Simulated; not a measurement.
Runs of the program on SnSb (Stistaite). The structure is trigonal, space group R-3m (No. 166). Conventional cell: a = 4.307 Å, b = 4.307 Å, c = 10.721 Å, α = 90.00°, β = 90.00°, γ = 120.00°. Around Sb (site symmetry -3m) lie 6 Sn at 3.06 Å. Sn (site symmetry -3m) is surrounded by 6 Sb at 3.06 Å.

```tsv
task	level	cell	k mesh	cutoff (eV)	smearing	basis error allowed	gap on the mesh (eV)	pressure (GPa)
phonons	PBEsol	as given	6 × 6 × 6	220	fermi-dirac 0.05 eV	0.001 eV/atom	none	-
band structure	PBE	as given	8 × 8 × 8	203	fermi-dirac 0.05 eV	0.001 eV/atom	-	1.8
band structure	BLYP	as given	8 × 8 × 8	203	fermi-dirac 0.05 eV	0.001 eV/atom	-	(a)
single point	PBE	as given	6 × 6 × 6	187	fermi-dirac 0.04 eV	0.002 eV/atom	none	1.7
single point	PBE	as given	8 × 8 × 8	203	gaussian 0.05 eV	0.001 eV/atom	none	1.7
relaxation of cell and atoms	RPBE+D4	relaxed	8 × 8 × 8	-	fermi-dirac 0.05 eV	0.001 eV/atom	-	0.0
single point	PBE	as given	8 × 8 × 8	203	gaussian 0.02 eV	0.001 eV/atom	-	1.7
```

Alike in all rows: potentials or basis all-electron LAPW, scalar-relativistic; no spin polarisation.

Task: Fill in the values left out.

Result: (a) 6.1.

Caveats: the k mesh is thin for a metal, which can move the energy by tens of meV per atom (some runs); spin-orbit coupling is left out, which moves the levels of the heavy elements (some runs); a metal's response needs a denser mesh (some runs).

A k mesh can miss the band edges, and the runs leave out spin-orbit coupling on Sb, Sn.

A gap of «none» marks a metal or a gap under the smearing width.

Wall time of the runs: PBE single point (3 runs, 2 atoms), 9.8 to 18 s each; PBE band structure (2 atoms), 21 s; BLYP band structure (2 atoms), 23 s; RPBE+D4 cell relaxation (2 atoms), 57 s; PBEsol phonon run, 67 s. They ran on one thread of Arm Neoverse V1. Launch command: `dft run input.yaml --threads 1 --pin off --max-ram 3072MiB --backend cpu --events-out ev --progress --plain --runs-dir out`. This isn't a like-for-like benchmark. The hosts were shared, and the program was a development build.
